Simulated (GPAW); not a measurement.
Runs of GPAW 26.7.0 on Sn. It takes space group I4/mmm (No. 139, tetragonal). Conventional cell: a = 4.058 Å, b = 4.058 Å, c = 3.322 Å, α = 90.00°, β = 90.00°, γ = 90.00°. Sn (site symmetry 4/mmm) has 10 Sn at 3.32 Å as nearest neighbours. This isn't the form of Sn at room conditions, which is tetragonal (white tin).

| task | level | potentials or basis | cell | smearing | smearing order | optimizer | fmax | max steps | target pressure | gap on the mesh (eV) | pressure (GPa) |
| --- | --- | --- | --- | --- | --- | --- | --- | --- | --- | --- | --- |
| relaxation of cell and atoms | PBE | GPAW PAW data sets (gpaw-data 1.2.1), pw | relaxed to 5 GPa | methfessel-paxton 0.2 eV | 1 | BFGS | 0.02 eV/Å | 40 | 5 GPa | none | 5.0 |
| single point | BLYP | PAW data sets generated in the run's folder for this functional, pw | as given | methfessel-paxton 0.1 eV | 1 | - | - | - | - | none | (a) |
| single point | PBE | GPAW PAW data sets (gpaw-data 1.2.1), pw | as given | gaussian 0.05 eV | - | - | - | - | - | none | 0.6 |
| single point | PBEsol | PAW data sets generated in the run's folder for this functional, pw | as given | gaussian 0.05 eV | - | - | - | - | - | none | -2.2 |

Alike in all rows: no spin polarisation; k mesh 10 × 10 × 10; cutoff (eV) 600.

**Question.** Fill in the values left out.

**Answer.** (a) 5.3.

Caveats: this smearing can pin the Fermi level at a band edge (some runs); the real-space grid changes only in steps as the cell moves (some runs).

A k mesh can miss the band edges, and the runs leave out spin-orbit coupling on Sn.

A gap of «none» marks a metal or a gap under the smearing width.

Wall-clock times: PBE single point, 19 s; BLYP single point, 19 s; PBEsol single point, 19 s; PBE cell relaxation, 1.8 min. They ran on one thread of Arm Neoverse V1. The times give a sense of scale, and aren't a controlled comparison. The hosts were shared with other jobs, which can slow a run.
